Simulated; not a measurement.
**AlN: the effect of functional**

Crystal: AlN.

```
Al N
1.0
     0.00000    2.00702    2.00702
     2.00702    0.00000    2.00702
     2.00702    2.00702    0.00000
Al N
1 1
Direct
  0.50000 0.50000 0.50000
  0.00000 0.00000 0.00000
```

Measurements of this composition are mostly on another form, of space group No. 186.

The cell isn't the ideal one: volume scaled by 0.96.

Alike in all runs:

| Property | Result |
| --- | --- |
| Program | unnamed code |
| Task | single point |
| Potentials or basis | all-electron LAPW, scalar-relativistic |
| Cutoff | 332 eV (chosen from the basis error) |
| Basis error allowed | 0.001 eV/atom |
| k mesh | 11 × 11 × 11 |
| Occupations | fermi-dirac, width 0.05 eV |
| Spin | no spin polarisation |

```csv
functional,gap on the mesh (eV),pressure (GPa)
LDA,4.80,-0.6
PBEsol,?,?
r2SCAN,5.84,5.2
```

Q: What does the run with functional PBEsol give?

A: gap on the mesh 4.89 eV; pressure 6.4 GPa.

Caveats: an odd mesh through Γ misses points on the zone boundary, where band edges often lie.

Wall-clock times with 2 atoms in the input: PBEsol single point, 3 s; LDA single point, 3.2 s; r2SCAN single point, 3.8 s. They ran on one thread of Intel Xeon 6975P-C (Granite Rapids). Each time covers all that its run computed. The hosts were shared, so the times are rough. The program was a development build.
